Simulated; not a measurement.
# What DFT gives for Yb$_{2}$Sn

```
Yb Sn
1.0
     5.42069    0.00000    0.00000
    -2.71035    4.69445    0.00000
     0.00000    0.00000    7.12834
Yb Sn
4 2
Direct
  0.00000 0.00000 0.00000
  0.00000 0.00000 0.50000
  0.33330 0.66670 0.75000
  0.66660 0.33330 0.25000
  0.33330 0.66670 0.25000
  0.66660 0.33330 0.75000
```

Single point with PBE, with U_eff = 3.73 eV on Yb f (all-electron-ortho-atomic projectors), collinear spin. Cutoff 420 eV, PAW datasets, 5×5×4 Γ-centred k mesh, gaussian filling (width 0.0229 eV).

The state carries no moments; the state need not be the lowest.

Charges: Bader charges in e: Yb +0.97 to +1.01, Sn -1.98. In the mean Yb gives up most and Sn takes most.
Electronic structure: It is a metal, with about 0.85 states/eV a cell as the mean within 0.25 eV of the Fermi level, mostly Yb d (56 %) and Sn p (23 %).
Forces: Nearly at rest: the largest force is 0.001 eV/Å.
Stress: The pressure is -0.4 GPa (compression positive), so with the atoms held at these fractions the cell is close to zero pressure.
Contacts: Yb–Sn at 3.13 Å: least valence density 0.17 e/Å³ and ELF 0.21 there. Yb–Yb at 3.56 Å: least valence density 0.08 e/Å³ and ELF 0.14 there. Both are smooth PAW fields, read partly inside the augmentation spheres.

Origin: a database entry at a rescaled volume.

Cost: the run behind this (6 atoms in its input) took 1.9 min of wall time on one thread (processor not recorded). The program was a development build.
